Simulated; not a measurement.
Runs of the program on CdTe. It takes space group F-43m (No. 216, cubic). Conventional cell: a = 6.410 Å, b = 6.410 Å, c = 6.410 Å, α = 90.00°, β = 90.00°, γ = 90.00°. Te (site symmetry -43m) has 4 Cd at 2.78 Å as nearest neighbours. Around Cd (site symmetry -43m) lie 4 Te at 2.78 Å.

```csv
task,level,potentials or basis,spin,cell,k mesh,cutoff (eV),smearing,basis error allowed,gap on the mesh (eV),pressure (GPa),relaxed volume (Å³/atom)
band structure,r2SCAN,"all-electron LAPW, scalar-relativistic",off,as given,7 × 7 × 7,260,fermi-dirac 0.05 eV,0.001 eV/atom,1.39,3.2,-
relaxation of cell and atoms,PBEsol,"all-electron LAPW, scalar-relativistic",off,relaxed,7 × 7 × 7,-,fermi-dirac 0.05 eV,0.001 eV/atom,0.65,0.0,34.17
single point,PBE,"all-electron LAPW, scalar-relativistic",off,as given,7 × 7 × 7,260,gaussian 0.05 eV,0.001 eV/atom,0.87,4.3,-
Born charges,PBEsol,all-electron PAW datasets made for the crystal,off,as given,7 × 7 × 7,270,fixed,-,0.76,-,-
single point,PBE,"all-electron LAPW, scalar-relativistic",off,as given,7 × 7 × 7,260,gaussian 0.011 eV,0.001 eV/atom,0.87,4.3,-
band structure,LDA,"all-electron LAPW, relativistic spinors","SOC, no magnetisation",as given,5 × 5 × 5,260,fermi-dirac 0.05 eV,0.001 eV/atom,(b),0.1,-
single point,PBE,"all-electron LAPW, scalar-relativistic",off,as given,7 × 7 × 7,260,gaussian 0.02 eV,0.001 eV/atom,0.87,4.3,-
relaxation of cell and atoms,PBEsol+D4,"all-electron LAPW, scalar-relativistic",off,relaxed,7 × 7 × 7,-,fermi-dirac 0.05 eV,0.001 eV/atom,(d),0.0,33.41
single point,PBE,"all-electron LAPW, scalar-relativistic",off,as given,7 × 7 × 7,260,gaussian 0.013 eV,0.001 eV/atom,0.87,4.3,-
relaxation of cell and atoms,LDA,"all-electron LAPW, scalar-relativistic",off,relaxed,7 × 7 × 7,-,fermi-dirac 0.05 eV,0.001 eV/atom,0.61,0.0,32.92
relaxation of cell and atoms,RPBE,"all-electron LAPW, scalar-relativistic",off,relaxed,7 × 7 × 7,-,fermi-dirac 0.05 eV,0.001 eV/atom,0.60,0.0,(c)
relaxation of cell and atoms,BLYP+D3(BJ),"all-electron LAPW, scalar-relativistic",off,relaxed,7 × 7 × 7,-,fermi-dirac 0.05 eV,0.001 eV/atom,(a),0.0,34.52
```

Fill in the values left out.

(a) 0.63; (b) 0.32; (c) 37.98; (d) 0.71.

Caveats: spin-orbit coupling is left out, which moves the levels of the heavy elements (some runs); an odd mesh through Γ misses points on the zone boundary, where band edges often lie (some runs); the program warned that the printed levels may be off, so bands, gaps and densities of states are rough (some runs); the volume moved by over 15 % (some runs); the volume moved by +15 % from the deposited cell, more than functionals usually miss (some runs).

A k mesh can miss the band edges, and rows without SOC leave out spin-orbit coupling on Cd, Te.

The runs don't all hold the same shells in valence.

Timing: 12 timed runs behind this (inputs of 2 atoms) took 11 to 74 s of wall time each (median 26 s), on one thread of Arm Neoverse V1 or Arm Neoverse V2. Of these: PBE single point (4 runs), 11 to 14 s each; LDA cell relaxation, 15 s; PBEsol+D4 cell relaxation, 32 s; RPBE cell relaxation, 34 s; BLYP+D3(BJ) cell relaxation, 36 s; LDA band structure with spin-orbit coupling, 74 s. Launch command: `dft run input.yaml --threads 1 --pin off --max-ram 3072MiB --backend cpu --events-out ev --progress --plain --runs-dir out`. Each time covers all that its run computed. The hosts were shared, and the program was a development build.
